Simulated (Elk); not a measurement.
Runs of Elk 11.2.3 (patched build) on HfN. It takes space group Fm-3m (No. 225, cubic). The conventional cell has a = 4.512 Å, b = 4.512 Å, c = 4.512 Å, α = 90.00°, β = 90.00°, γ = 90.00°. Hf (site symmetry m-3m) has 6 N at 2.26 Å as nearest neighbours. N (site symmetry m-3m) is surrounded by 6 Hf at 2.26 Å. 

| task | level | potentials or basis | k mesh | muffin-tin radii | gmaxvr | lmaxapw | nxlo | lorbcnd | rgkmax | gap on the mesh (eV) | V0 of scaled cells (Å³/atom) | B0 (GPa) |
| --- | --- | --- | --- | --- | --- | --- | --- | --- | --- | --- | --- | --- |
| equation of state | revPBE+D3(BJ) | APW+lo converged | 7 × 7 × 7 | N 1.56, Hf 2.42 bohr | 20 | 10 | 2 | yes | 10 | - | 11.47 | 275 |
| equation of state | PBEsol | APW+lo converged | 10 × 10 × 10 | Hf 2.42, N 1.56 bohr | 20 | 10 | 2 | yes | 10 | - | 11.40 | 283 |
| single point | PBE | APW+lo | 10 × 10 × 10 | Hf 2.42, N 1.56 bohr | 14 | 9 | - | - | 8 | none | - | - |
| equation of state | revPBE+D3 | APW+lo converged | 7 × 7 × 7 | N 1.56, Hf 2.42 bohr | 20 | 10 | 2 | yes | 10 | - | (b) | 275 |
| equation of state | LDA | APW+lo converged | 10 × 10 × 10 | Hf 2.42, N 1.56 bohr | 20 | 10 | 2 | yes | 10 | - | 11.15 | 301 |
| equation of state | PBE | APW+lo converged | 10 × 10 × 10 | Hf 2.42, N 1.56 bohr | 20 | 10 | 2 | yes | 10 | - | (a) | 263 |
| equation of state | revPBE+D4 | APW+lo converged | 7 × 7 × 7 | N 1.56, Hf 2.42 bohr | 20 | 10 | 2 | yes | 10 | - | 11.50 | 265 |
| single point | PBE | APW+lo converged | 10 × 10 × 10 | Hf 2.42, N 1.56 bohr | 20 | 10 | 2 | yes | 10 | none | - | - |
| equation of state | revPBE | APW+lo converged | 7 × 7 × 7 | N 1.56, Hf 2.42 bohr | 20 | 10 | 2 | yes | 10 | - | 11.92 | 252 |
| single point | PBEsol | APW+lo converged | 10 × 10 × 10 | Hf 2.42, N 1.56 bohr | 20 | 10 | 2 | yes | 10 | none | - | - |

Alike in all rows: no spin polarisation; cell as given; smearing fermi-dirac 0.05 eV.

Task: Fill in the values left out.

Result: (a) 11.76; (b) 11.45.

A k mesh can miss the band edges, and the runs leave out spin-orbit coupling on Hf.

A gap of «none» marks a metal or a gap under the smearing width.

Not every run made on this cell is shown here.

Wall time of the runs with 2 atoms in the input: PBE single point (3 runs), 12 s to 4.1 min each; PBEsol single point (2 runs), 19 s to 1.9 min each; revPBE+D3(BJ) equation of state, 3.8 min; LDA equation of state, 4.8 min. They ran on 4 threads of various AMD EPYC and Arm Neoverse processors. Launch command of the longest: `OMP_NUM_THREADS=4 elk`. This isn't a like-for-like benchmark. The hosts were shared with other jobs, which can slow a run.
